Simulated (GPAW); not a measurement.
Runs of GPAW 26.7.0 on CuO. The structure is tetragonal, space group P4/mmm (No. 123). Conventional cell: a = 4.161 Å, b = 4.161 Å, c = 3.888 Å, α = 90.00°, β = 90.00°, γ = 90.00°. Cu (site symmetry mmm) is surrounded by 4 O at 1.94 to 2.08 Å. Cu (site symmetry 4/mmm) has 6 O at 1.94 to 2.08 Å as nearest neighbours. Around O (site symmetry 4/mmm) lie 6 Cu at 1.94 to 2.08 Å. Around O (site symmetry mmm) lie 4 Cu at 1.94 to 2.08 Å. Measurements of this composition are mostly on another form, of space group No. 15.

```csv
task,level,potentials or basis,U,cell,k mesh,cutoff (eV),maxiter,convergence,optimizer,fmax,max steps,mesh quality,gap on the mesh (eV),pressure (GPa)
single point,LDA,"the program's PAW data sets (release 1.2.1) made for this functional, pw",-,as given,5 × 5 × 6,600,120,default,-,-,-,not flagged,none,-13.6
relaxation of cell and atoms,PBEsol+D3,"PAW data sets generated in the run's folder for this functional, pw",-,relaxed,4 × 4 × 4,800,150,-,BFGS,0.02 eV/Å,100,coarse,none,-0.1
band structure,PBEsol,"PAW data sets generated in the run's folder for this functional, pw",-,as given,4 × 4 × 5,800,150,-,-,-,-,coarse,-,-3.3
band structure,LDA,"the program's PAW data sets (release 1.2.1) made for this functional, pw",-,as given,4 × 4 × 5,800,150,-,-,-,-,coarse,-,-10.2
band structure,r2SCAN+U,"GPAW PAW data sets (gpaw-data 1.2.1), pw",Cu d U = 4.5 eV,as given,4 × 4 × 4,800,150,-,-,-,-,coarse,-,(a)
```

Alike in all rows: no spin polarisation; smearing fermi-dirac 0.05 eV.

Task: Estimate the missing entries.

Result: (a) -3.2.

Caveats: some runs use coarse meshes; with this Cu data set, volumes or pressures lay over 1.5 % or 2 GPa off other programs in two to four cells of ten; an odd number of electrons without spin polarisation forces a metal; a magnetic or distorted state may lie lower; the run has no spin polarisation; semilocal functionals often make such compounds metallic where correlation or magnetic order opens a gap, which also shifts bond lengths (some runs); the cutoff is short for stress and forces, so pressures can be off by a GPa or more (some runs); the real-space grid changes only in steps as the cell moves (some runs).

A k mesh can miss the band edges.

A gap of «none» marks a metal or a gap under the smearing width.

Not every run made on this cell is shown here.

Wall time of the runs with 6 atoms in the input: LDA single point, 64 s; PBEsol band structure, 4.1 min; LDA band structure, 4.3 min; PBEsol+D3 cell relaxation, 8.8 min; r2SCAN+U band structure, 14 min. They ran on one thread of Arm Neoverse V1 or Arm Neoverse V2. The times give a sense of scale, and aren't a controlled comparison. The hosts were shared, so the times are rough.
